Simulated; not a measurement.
RbCl:

```
Rb Cl
1.0
     3.99181   -0.00658    0.00201
    -0.00658    3.88677    0.04775
     0.00201    0.04775    3.93064
Rb Cl
1 1
Cartesian
  0.0000 0.0000 0.0000
  1.9936 1.9640 1.9902
```

The cell comes from a database or a generator and needn't be the stable form of this composition.

The cell isn't the ideal one: cell strained at random at fixed volume.

```yaml
Program: an electronic-structure code
Task: relaxation of cell and atoms
Functional: RPBE
Potentials_or_basis: PseudoDojo stringent (PBE files)
Cutoff: 789 eV
Density_cutoff: 3157 eV
k_mesh: 5 × 5 × 5
Occupations: cold, width 0.05 eV
Spin: no spin polarisation
```

At the start: volume 30.49 Å³/atom.

**Question.** Where does the relaxation end?

**Answer.** It ends after 5 steps and the volume is 35.69 Å³/atom (+17.1 %); space group Cmmm (No. 65, to 0.05 Å).

Step by step:
| step | energy change (eV) | largest force (eV/Å) | volume (Å³) |
| --- | --- | --- | --- |
| 1 | 0.0000 | 0.0000 | 60.98 |
| 2 | -0.0562 | 0.0000 | 65.24 |
| 3 | -0.0795 | 0.0000 | 69.89 |
| 4 | -0.0806 | 0.0000 | 71.39 |
| 5 | -0.0824 | 0.0000 | 71.39 |

Final structure:
```yaml
crystal:
  lattice:
    - [4.14947, -0.00238, 0.00025]
    - [-0.00233, 4.14727, 0.01815]
    - [0.00025, 0.01834, 4.14826]
  atoms:
    - { symbol: Rb, position: [0.00000, 0.00000, 0.00000] }
    - { symbol: Cl, position: [0.50000, 0.50000, 0.50000] }
```

Caveat: the potentials were made for another functional, which shifts forces and pressure; the plane-wave basis is chosen anew once the cell has moved, so the energies of steps on either side of that aren't comparable.

Run time: the RPBE cell relaxation behind this (2 atoms in its input) took 30 s on one thread of Arm Neoverse V1, with a peak memory of 0.39 GiB. Launch command: `dft run input.yaml --threads 1 --pin off --max-ram 2560MiB --backend cpu --events-out ev --progress --plain --runs-dir out`. The host was shared, and the program was a development build.
